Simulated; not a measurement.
RbCdF3 (Pm-3m) from a database of computed structures at its r2SCAN geometry, run in a PAW code at 3 levels of theory. No magnetic order and no zero-point or thermal motion.

The PBE+SOC input:
```yaml
crystal:
  lattice:
    - [4.4145942301, 0.0, 0.0]
    - [0.0, 4.4145942301, 0.0]
    - [0.0, 0.0, 4.4145942301]
  atoms:
    - { symbol: Rb, position: [0.0, 0.0, 0.0] }
    - { symbol: Cd, position: [0.5, 0.5, 0.5] }
    - { symbol: F, position: [0.0, 0.5, 0.5] }
    - { symbol: F, position: [0.5, 0.0, 0.5] }
    - { symbol: F, position: [0.5, 0.5, 0.0] }
kpoints:
  mp_grid: { grid: [6, 6, 6] }
  band_path:
    path: [[0.0, 0.0, 0.0], [0.0, 0.5, 0.0], [0.5, 0.5, 0.0], [0.5, 0.5, 0.5]]
    npoints: 1
hamiltonian:
  xc: pbe
scf:
  occupations: { method: fixed }
  n_extra_bands: 10
magnetization:
  noncollinear: true
  spin_orbit: true
output:
  forces: true
  stress: true
  eigenvalues: true
```

Main results, then, where recorded, the levels near the gap in eV from the Fermi energy (columns number the bands from 0), one row a point of the path (Γ, X, M, R):
```
Crystal: 5 atoms, lattice volume = 86.034 Å³
Symmetry: 48 space group operations + 48 with time reversal
Magnetic group: BNS 221.93 (UNI 1595)
```
```
Basis set: ecut = 420 eV, 1743 PW (Γ)
Bands: 60, of which v1, the nominal top of the filled ones, is band 50 counted from 1 (49 counted from 0)
k-points: 20 of 216
Free energy (F): -13953.927266 eV
Fermi energy:    4.497029 eV
--- Stress (GPa, compression-positive) ---
        3.278036       0.000000       0.000000
        0.000000       3.278036       0.000000
        0.000000       0.000000       3.278036
  P = ⅓ Tr σ = 3.2780 GPa (32.780 kbar)
```
```tsv
band_42	band_43	band_44	band_45	band_46	band_47	band_48	band_49	band_50	band_51	band_52	band_53	band_54	band_55
-1.702	-1.702	-1.640	-1.640	-1.560	-1.560	-1.560	-1.560	3.215	3.215	8.145	8.145	8.145	8.145
-1.716	-1.716	-1.682	-1.682	-1.513	-1.513	-1.457	-1.457	5.751	5.751	7.228	7.228	8.955	8.955
-1.612	-1.612	-1.579	-1.579	-1.323	-1.323	-0.002	-0.002	6.852	6.852	9.143	9.143	9.159	9.159
-1.302	-1.302	-1.302	-1.302	0.000	0.000	0.000	0.000	7.521	7.521	7.694	7.694	7.694	7.694
```

The PBE+SOC gap is indirect, 3.21 eV (R to Γ), below the direct gap of 4.77 eV at Γ.

Task: Another run on the same cell gave
```
Basis set: ecut = 420 eV, 1743 PW (Γ)
Bands: 30, of which v1, the nominal top of the filled ones, is band 25 counted from 1 (24 counted from 0)
k-points: 10 of 64
hybrid outer 1: dexx = +1.738e-2 eV, tail = 4.58e-5 eV
hybrid outer 2: dexx = +5.342e-7 eV, tail = 3.27e-8 eV, Δε = 4.41e-3 eV
Free energy (F): -13956.474059 eV
Fermi energy:    3.068791 eV
--- Stress (GPa, compression-positive) ---
        1.309016       0.000000       0.000000
        0.000000       1.309016       0.000000
        0.000000       0.000000       1.309016
  P = ⅓ Tr σ = 1.3090 GPa (13.090 kbar)
```
```tsv
band_21	band_22	band_23	band_24	band_25	band_26	band_27
-1.969	-1.769	-1.769	-1.769	5.234	9.997	9.997
-1.938	-1.729	-1.729	-1.658	7.869	9.135	10.847
-1.840	-1.840	-1.548	-0.001	9.002	11.094	11.263
-1.537	-1.537	0.000	0.000	9.612	9.612	9.612
```
Which level of theory gave it?

Result: It is HSE06, judged by the exchange loop and the size of the gap (a near hybrid could fit too), on 4×4×4; the blocks that differ from the first input, but for the band path:
```yaml
kpoints:
  mp_grid: { grid: [4, 4, 4] }
hamiltonian:
  xc: hse06
scf:
  occupations: { method: fixed }
  n_extra_bands: 5
```
(magnetization left out)
The HSE06 gap is indirect, 5.23 eV (R to Γ), below the direct gap of 7.00 eV at Γ. At this geometry HSE06 finds +1.3 GPa, compression counted positive: its own equilibrium volume is larger. (The program warns that its thresholds are loose for a hybrid's stress.)

Task: In the first input these blocks are replaced (the band path and keys that only write files left aside):
```yaml
crystal:
  # lattice and atoms as above
  host: atoms
kpoints:
  mp_grid: { grid: [4, 4, 4] }
hamiltonian:
  xc:
    exchange: pbe
    correlation: pbe
    exx: { coeff: inverse_dielectric }
scf:
  occupations: { method: fixed }
  n_extra_bands: 5
```
(magnetization left out)
What comes out?

Result:
```
ε∞ on k-mesh 4×4×4 of a primitive cell: xx 2.4354, yy 2.4354, zz 2.4354; 3/Tr ε∞, of that cell with its empty space = 0.4106104132521403
Basis set: ecut = 420 eV, 1743 PW (Γ)
Bands: 30, of which v1, the nominal top of the filled ones, is band 25 counted from 1 (24 counted from 0)
k-points: 10 of 64
hybrid outer 1: dexx = +9.316e-2 eV, tail = 4.00e-4 eV
hybrid outer 2: dexx = +1.758e-5 eV, tail = 7.88e-7 eV, Δε = 1.09e-2 eV
hybrid outer 3: dexx = +2.561e-8 eV, tail = 2.01e-8 eV, Δε = 5.68e-4 eV, ΔF = 1.09e-28 eV/Å
Free energy (F): -13959.554239 eV
Fermi energy:    1.432928 eV
--- Stress (GPa, compression-positive) ---
        0.003888       0.000000       0.000000
        0.000000       0.003888       0.000000
        0.000000       0.000000       0.003888
  P = ⅓ Tr σ = 0.0039 GPa (0.039 kbar)
```
```tsv
band_21	band_22	band_23	band_24	band_25	band_26	band_27
-2.129	-1.885	-1.885	-1.885	7.845	12.511	12.511
-2.073	-1.877	-1.877	-1.663	10.574	11.678	13.392
-1.994	-1.994	-1.692	-0.001	11.713	13.666	13.894
-1.681	-1.681	0.000	0.000	12.190	12.190	12.190
```
With DDH-PBE0 the valence top lies at R and the conduction bottom at Γ, 7.85 eV higher; the smallest vertical gap, at Γ, is 9.73 eV. The mean stress, 0.0 GPa, is small, and the program warns that its thresholds are loose for a hybrid's stress.

The hybrids run on coarser meshes, which limits their stresses and small splittings of levels.

Totals of different functionals, or with and without spin-orbit coupling, can't be compared.

Only the levels marked +SOC include spin-orbit coupling.

Time and hardware: 7 timed runs behind this (inputs of 5 atoms) needed 1.5 to 29 s of wall time each (median 6.3 s), on 4 threads of Arm Neoverse V2. Of these: PBE band structure, 1.5 s; PBE relaxation, 3.4 s; r2SCAN relaxation, 6.3 s; HSE06 single point, 19 s. Launch command: `dft run input.yaml --threads 4 --pin off --max-ram 5529MiB --backend cpu --events-out ev --progress --plain --runs-dir out`. This isn't a like-for-like benchmark. The machines were shared, so the times are rough. The program was a development build.
